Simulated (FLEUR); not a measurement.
The system is MnI2.

```
I Mn
1.0
     4.16000    0.00000    0.00000
    -2.08000    3.60267    0.00000
     0.00000    0.00000    6.82000
I Mn
2 1
Cartesian
  2.0800 1.2009 5.1150
  0.0000 2.4018 1.7050
  0.0000 0.0000 0.0000
```

```yaml
Program: FLEUR MaX-R8.1 (later development tree)
Task: single point
Functional: PBEsol
Potentials_or_basis: all-electron
Basis: FLAPW
Kmax: 4.1 1/bohr
k_mesh: 7 × 7 × 4
Occupations: fermi-dirac, width 0.05 eV
Spin: collinear spin, ferromagnetic start
Starting_moments: "[0.0, 0.0, 4.001] μB"
Gmax: 12.7 1/bohr
Muffin-tin_radii: I 2.57, Mn 2.43 bohr
lmax: I 10, Mn 10
lnonsphr: I 10, Mn 10
Local_orbitals_a_species: I 6, Mn 5
Max_iterations: 60
Mixing_factor: 0.05
Mixer: Anderson
```

On this cell: largest force 0.533 eV/Å; net moment 5.00 μB per cell; site moments I +0.10; Mn +4.45 μB; band gap on the k mesh 1.12 eV, indirect (least direct gap 1.26 eV).

The same run follows on a disturbed copy (atoms moved at random, drawn with an rms of 0.05 Å):

```xyz
3
Lattice="4.1600 0.0000 0.0000 -2.0800 3.6027 0.0000 0.0000 0.0000 6.8200" Properties=species:S:1:pos:R:3 pbc="T T T"
I     2.0527    1.2245    5.0676
I     0.0111    2.3821    1.7140
Mn   -0.0269    0.0261   -0.0004
```

Question: What changes?

Answer: The energy moves by +11.9 meV/atom; largest force 0.701 eV/Å; net moment 5.00 μB per cell; site moments I +0.10; Mn +4.46 μB; band gap on the k mesh 1.11 eV, indirect (least direct gap 1.26 eV).

Forces in eV/Å, atoms in the order of the input:
```
I    0.014 -0.013  0.701
I   -0.029  0.039 -0.615
Mn   0.016 -0.026 -0.086
```

Caveats: spin-orbit coupling is left out, which moves the levels of the heavy elements; an odd mesh through Γ misses points on the zone boundary, where band edges often lie; the cell's inner coordinates are idealised or old, which leaves forces on the atoms.

Cost: of two timed runs behind this (PBEsol single point; inputs of 3 atoms), the shorter needed 1.9 min of wall time and the longer 21 min, on 4 MPI ranks of Intel Xeon 6975P-C (Granite Rapids). Launch command: `inpgen -f crystal.txt -profile fastHighL; mpirun -n 4 fleur_MPI -pe_per_kpt 1`. The hosts were shared with other jobs, which can slow a run.
